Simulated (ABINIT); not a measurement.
A calculation with ABINIT 10.8.3 (patched build) of TmCu (native input, structure from a POSCAR):

run.abi

```
# Pseudopotentials
pp_dirpath "./"
pseudos "Tm.GGA_PBE-JTH.xml, Cu.GGA_PBE-JTH.xml"

# Structure
structure "poscar:POSCAR"
natom 2

# Plane-wave basis
ecut 26.0
pawecutdg 48.0

# k points
kptopt 1
ngkpt 8 8 8
nshiftk 1
shiftk 0.0 0.0 0.0

# Exchange and correlation
ixc 11

# Bands and occupations
nband 29
occopt 3
tsmear 0.00183747

# Spin
nsppol 2
spinat
     0.0000000000     0.0000000000     2.0000000000
     0.0000000000     0.0000000000     0.6000000000

# SCF cycle
nstep 100
tolvrs 1.0e-9

# Output
iomode 3
prtwf 0
prtden 0
prteig 0
prtebands 0
enunit 2
```

File POSCAR:

```
TmCu
1.0
    3.3844868300      0.0000000000      0.0000000000
    0.0000000000      3.3844868300      0.0000000000
    0.0000000000      0.0000000000      3.3844868300
Tm Cu
1 1
Direct
    0.5000000000      0.5000000000      0.5000000000  Tm
    0.0000000000      0.0000000000      0.0000000000  Cu
```

Potentials or basis: JTH PAW PBE v2.0.

Launch:

```console
$ abinit run.abi > log 2>&1
```

The cell comes from a database or a generator and needn't be the stable form of this composition.

Question: Write the same calculation in another form: ASE script, structure from a POSCAR.

Answer: As run:

run.py

```python
import json, os
import numpy as np
from ase.units import GPa
from ase.calculators.abinit import Abinit, AbinitProfile
from ase.io import read

atoms = read('POSCAR')
atoms.set_initial_magnetic_moments([2.0, 0.6])

profile = AbinitProfile(command='abinit', pp_paths=[os.path.abspath('pseudos')])
params = dict(
    pps='pawxml', xc='PBE',
    ecut=707.496,
    pawecutdg=1306.1465,
    kptopt=1,
    ngkpt=[8, 8, 8],
    nshiftk=1,
    shiftk=[0.0, 0.0, 0.0],
    ixc=11,
    nband=29,
    occopt=3,
    tsmear=0.05,
    nstep=100,
    tolvrs=1e-09,
    prtwf=0,
    prtden=0,
)

atoms.calc = Abinit(profile=profile, directory='run', **params)
energy = atoms.get_potential_energy()
forces = atoms.get_forces()
stress = atoms.get_stress()
print(f'energy {energy:.6f} eV')
print('forces (eV/A)')
print(np.round(forces, 5))
print('stress (GPa, Voigt, tension positive)', np.round(stress / GPa, 4))
json.dump(dict(energy=energy, forces=forces.tolist(), stress=stress.tolist(), cell=atoms.cell.tolist(), frac=atoms.get_scaled_positions(wrap=False).tolist()), open('results.json', 'w'))
```

File POSCAR:

```
TmCu
1.0
    3.3844868300      0.0000000000      0.0000000000
    0.0000000000      3.3844868300      0.0000000000
    0.0000000000      0.0000000000      3.3844868300
Tm Cu
1 1
Direct
    0.5000000000      0.5000000000      0.5000000000
    0.0000000000      0.0000000000      0.0000000000
```

Potentials or basis: JTH PAW PBE v2.0.

The run is started by

```sh
$ python run.py
```

Both were run:

|  | native input, structure from a POSCAR | ASE script, structure from a POSCAR |
| --- | --- | --- |
| Pressure | 6.1 GPa | 6.1 GPa |
| Band gap on the k mesh | none (metal or under the smearing width) | none (metal or under the smearing width) |
| Net moment | 1.42 μB per cell | 1.42 μB per cell |
| Site moments | Tm +1.44; Cu -0.01 μB | Tm +1.44; Cu -0.01 μB |
| Valence electrons inside the program's atomic spheres | Tm 20.85; Cu 17.36 | Tm 20.85; Cu 17.36 |

Keys that steer only the numerical path or the files written may differ.

Caveat: the magnetic or orbital state may not be the lowest; small starting moments can end in a higher magnetic state in this program; spin-orbit coupling is left out, which moves the levels of the heavy elements; without U or exact exchange the f levels are misplaced, which can close gaps and shift moments and volumes.

Cost: of two timed runs behind this (PBE single point; inputs of 2 atoms), the shorter took 6 min of wall time and the longer 7.8 min, on one thread of Intel Xeon at 2.7 GHz. The hosts were shared with other jobs, which can slow a run.
